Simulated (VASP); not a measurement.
# Settings for FeO: band structure

FeO, Fm-3m (no. 225), 2 atoms in the cell. PBE, DFT+U; PAW potentials Fe, O (PBE set). VASP 6.6.1.

Wanted: band energies at the path's corners within 0.02 eV.

Route: KPOINTS_OPT.

Band energies at the path's corners: the two highest filled and two next bands alone, counted from the Fermi level of the mesh, whose own shifts they hold.

POSCAR:
```
FeO
1.0
    0.0000000000      2.1554000000      2.1554000000
    2.1554000000      0.0000000000      2.1554000000
    2.1554000000      2.1554000000      0.0000000000
Fe O
1 1
Direct
    0.0000000000      0.0000000000      0.0000000000
    0.5000000000      0.5000000000      0.5000000000
```

The series start from Plane-wave cutoff (eV): 460; Smearing width (eV): 0.07; k-point mesh: 12 × 12 × 12; Precision mode (PREC): Accurate; Bands in all (NBANDS): 25; Aspherical gradient terms in the spheres (LASPH): yes. Each series keeps the choices made before it, and each single choice may use up half of a tolerance.

## Plane-wave cutoff (eV)

| Plane-wave cutoff (eV) | Band energies at the path's corners, largest deviation (eV) | Time (s) |
|---|---|---|
| 320 | 0.074 | 25 |
| 400 | 0.008 | 39 |
| 460 | 0.002 | 41 |
| 520 | 0.002 | 36 |
| 640 (reference) | 0.000 | 93 |

Chosen: 400, the loosest value from which every tighter one stays within half of the tolerance.

## Smearing width (eV)

| Smearing width (eV) | Band energies at the path's corners, largest deviation (eV) | Time (s) |
|---|---|---|
| 0.3 | 0.026 | 31 |
| 0.2 | 0.005 | 31 |
| 0.15 | 0.004 | 42 |
| 0.1 | 0.003 | 29 |
| 0.07 | 0.002 | 39 |
| 0.04 (reference) | 0.000 | 29 |

Chosen: 0.2.

These runs use the 12 × 12 × 12 mesh, and narrower widths need denser meshes.

The looser choice saves no time here (31 s against 29 s for 0.04).

## k-point mesh

| k-point mesh | Band energies at the path's corners, largest deviation (eV) | Time (s) |
|---|---|---|
| 5 × 5 × 5 | 0.038 | 17 |
| 6 × 6 × 6 | 0.003 | 22 |
| 8 × 8 × 8 | 0.013 | 22 |
| 10 × 10 × 10 | 0.005 | 25 |
| 12 × 12 × 12 | 0.003 | 31 |
| 15 × 15 × 15 | 0.001 | 42 |
| 17 × 17 × 17 | 0.001 | 57 |
| 21 × 21 × 21 | 0.000 | 72 |
| 25 × 25 × 25 (reference) | 0.000 | 128 |

Chosen: 10 × 10 × 10.

## Precision mode (PREC)

| Precision mode (PREC) | Band energies at the path's corners, largest deviation (eV) | Time (s) |
|---|---|---|
| SingleN | 0.002 | 13 |
| Normal | 0.000 | 13 |
| Accurate (reference) | 0.000 | 25 |

Chosen: SingleN.

## Bands in all (NBANDS)

| Bands in all (NBANDS) | Band energies at the path's corners, largest deviation (eV) | Time (s) |
|---|---|---|
| 15 | 0.000 | 8.3 |
| 16 | 0.001 | 8.7 |
| 17 | 0.000 | 9.1 |
| 19 | 0.000 | 9.6 |
| 25 | 0.001 | 13 |
| 35 (reference) | 0.000 | 17 |

Chosen: 15.

## Aspherical gradient terms in the spheres (LASPH)

| Aspherical gradient terms in the spheres (LASPH) | Band energies at the path's corners, largest deviation (eV) | Time (s) |
|---|---|---|
| yes | 0.000 | 8.3 |
| no | 0.039 | 9.7 |

Chosen: yes; no other choice that stays within half of the tolerance saves 30 % of the time.

## All choices together

| Input | Band energies at the path's corners, largest deviation (eV) | Time (s) |
|---|---|---|
| the program's defaults (naive) | 0.034 | 9.1 |
| chosen settings | 0.017 | 8.3 |
| reference settings throughout | 0.000 | 440 |

The tolerance is met.

The naive input against the chosen one: 6 × 6 × 6 k points instead of 10 × 10 × 10; ISMEAR left to the program instead of 0; SIGMA left to the program instead of 0.2; PREC left to the program instead of SingleN; LASPH left to the program instead of yes; LREAL left to the program instead of no; ALGO left to the program instead of Normal; EDIFF left to the program instead of 1e-6; NELM left to the program instead of 200.

## The input

INCAR:
```
SYSTEM = FeO
ALGO = Normal ; EDIFF = 1E-6
ENCUT = 400 ; GGA = PE
GGA_COMPAT = .False. ; ISMEAR = 0
ISPIN = 2 ; KPAR = 2
LASPH = .True. ; LCHARG = .False.
LDAU = .True. ; LDAUJ = 0 0
LDAUL = 2 -1 ; LDAUTYPE = 2
LDAUU = 6 0 ; LMAXMIX = 4
LORBIT = 11 ; LREAL = .False.
LWAVE = .False. ; MAGMOM = 3 0
NBANDS = 15 ; NELM = 200
PREC = SingleN ; SIGMA = 0.2
```

KPOINTS:
```
Automatic mesh
0
Gamma
  10 10 10
  0 0 0
```

KPOINTS_OPT:
```
path GXWKGLUWLK,UX
12
line-mode
reciprocal
 0.0000000000  0.0000000000  0.0000000000  G
 0.5000000000  0.0000000000  0.5000000000  X

 0.5000000000  0.0000000000  0.5000000000  X
 0.5000000000  0.2500000000  0.7500000000  W

 0.5000000000  0.2500000000  0.7500000000  W
 0.3750000000  0.3750000000  0.7500000000  K

 0.3750000000  0.3750000000  0.7500000000  K
 0.0000000000  0.0000000000  0.0000000000  G

 0.0000000000  0.0000000000  0.0000000000  G
 0.5000000000  0.5000000000  0.5000000000  L

 0.5000000000  0.5000000000  0.5000000000  L
 0.6250000000  0.2500000000  0.6250000000  U

 0.6250000000  0.2500000000  0.6250000000  U
 0.5000000000  0.2500000000  0.7500000000  W

 0.5000000000  0.2500000000  0.7500000000  W
 0.5000000000  0.5000000000  0.5000000000  L

 0.5000000000  0.5000000000  0.5000000000  L
 0.3750000000  0.3750000000  0.7500000000  K

 0.6250000000  0.2500000000  0.6250000000  U
 0.5000000000  0.0000000000  0.5000000000  X
```

Commands:
```
cat potpaw_PBE.64/Fe/POTCAR potpaw_PBE.64/O/POTCAR > POTCAR
mpirun -np 2 vasp_std > vasp.out
```

Limits: one Fe atom in the cell forces ferromagnetic order, where such compounds are often antiferromagnetic.

The chosen input took VASP 6.6.1 8.3 s on 2 cores (Intel Xeon Platinum 8488C (Sapphire Rapids)), a shared host.
